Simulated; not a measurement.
# Na2Te: the effect of functional

Na2Te:

```
Te Na
1.0
     0.00000    3.58235    3.58235
     3.58235    0.00000    3.58235
     3.58235    3.58235    0.00000
Te Na
1 2
Direct
  0.00000 0.00000 0.00000
  0.75000 0.75000 0.75000
  0.25000 0.25000 0.25000
```

The cell isn't the ideal one: volume scaled by 0.94.

Alike in all runs:

| Quantity | Value |
| --- | --- |
| Program | unnamed code |
| Task | single point |
| Potentials or basis | built-in PAW |
| k mesh | 6 × 6 × 6 |
| Occupations | fermi-dirac, width 0.05 eV |
| Spin | no spin polarisation |

Task: One run gave: gap on the mesh 2.81 eV; pressure 1.1 GPa. Which functional did it use?
A. PBEsol
B. LDA
C. r2SCAN

Result: C.

```csv
functional,cutoff,gap on the mesh (eV),pressure (GPa)
LDA,420 eV (not typed: the program's choice for these potentials),2.00,-0.5
PBEsol,420 eV (not typed: the program's choice for these potentials),2.11,0.7
r2SCAN,500 eV (not typed: the program's choice for these potentials),2.81,1.1
```

Caveats: spin-orbit coupling is left out, which moves the levels of the heavy elements; the PAW data sets come from PBE, with cores solved anew for the run's functional, which leaves a small shift of forces and pressure.

Wall time of the runs with 3 atoms in the input: LDA single point, 1 s; PBEsol single point, 1.1 s; r2SCAN single point, 3.6 s. They ran on 2 threads of Arm Neoverse V1. Each time covers all that its run computed. The hosts were shared with other jobs. The program was a development build.
